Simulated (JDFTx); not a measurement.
# Hf: equation of state with PBEsol

The system is Hf.

```
Hf
1.0
    -1.80500    1.80500    1.80500
     1.80500   -1.80500    1.80500
     1.80500    1.80500   -1.80500
Hf
1
Direct
  0.00000 0.00000 0.00000
```

This isn't the form of Hf at room conditions, which is hcp.

- Program: JDFTx 1.7.0 (patched build)
- Task: equation of state
- Functional: PBEsol
- Potentials or basis: PseudoDojo-SR-PBEsol-0.4.1-standard with smoothed tails
- Cutoff: 789 eV
- Density cutoff: 3157 eV
- k mesh: 10 × 10 × 10
- Occupations: fermi-dirac, width 0.05 eV
- Spin: no spin polarisation
- Local potential set to -Z/r beyond: 6 bohr
- Bands: 11
- Density cutoff over wavefunction cutoff: 4
- Max SCF steps: 100
- SCF threshold on the energy: 1e-09 Ha
- Solver of the electrons: scf

* Equilibrium volume: 21.41 Å³/atom (rough: see the caveat)
* Bulk modulus: 109 GPa (rough)

Energy against volume, from the lowest point:
```tsv
volume (Å³/atom)	energy (meV/atom)
22.112	0.00
22.582	12.66
23.052	30.84
23.523	54.02
23.993	81.73
24.464	113.53
24.934	149.05
```

Caveat: the minimum lies near or beyond the end of the volumes run. The run has no spin-orbit coupling, so splittings on Hf are missing.
